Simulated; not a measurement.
TePd, DFT, PBEsol, all-electron LAPW, scalar-relativistic, run on 1 thread of Arm Neoverse V1 on a shared host.

The cell comes from COD entry 9008909, which wasn't checked; take it as a given geometry. The listed cell was then made from it by scaling, straining or moving an atom.

Command: `dft run input.yaml --threads 1 --pin off --max-ram 4096MiB --backend cpu --events-out ev --progress --plain --runs-dir out`

```yaml
crystal:
  lattice:
    - [4.1382115138, 0.0, 0.0]
    - [-2.069105757, 3.5837962972, 0.0]
    - [0.0, 0.0, 5.6529302931]
  atoms:
    - { symbol: Te, position: [0.3333333333, 0.6666666667, 0.25] }
    - { symbol: Te, position: [0.6666666667, 0.3333333333, 0.75] }
    - { symbol: Pd, position: [0.0, 0.0, 0.0] }
    - { symbol: Pd, position: [0.0, 0.0, 0.5] }
kpoints:
  mp_grid: { grid: [11, 11, 7] }
  band_path:
    path:
      - [0.0, 0.0, 0.0]
      - [0.5, 0.0, 0.0]
      - [0.3333333333, 0.3333333333, 0.0]
      - [0.0, 0.0, 0.0]
      - [0.0, 0.0, 0.5]
      - [0.5, 0.0, 0.5]
      - [0.3333333333, 0.3333333333, 0.5]
      - [0.0, 0.0, 0.5]
      - [0.5, 0.0, 0.5]
    npoints: 5
scf:
  occupations: { method: fermi_dirac, width: 0.03 }
hamiltonian:
  xc: pbesol
  pseudopotentials: { kind: all_electron, lapw: { basis_error: 0.001 } }
output:
  forces: true
  stress: true
  eigenvalues: true
```

How large is the problem that the program sets up?

64 irreducible k-points, 795 plane waves at Γ, 63 bands.

Estimate the wall time and the peak memory.

100 s of wall time for 8 SCF iterations, with a peak of 0.81 GiB. Times on shared machines scatter by tens of per cent.
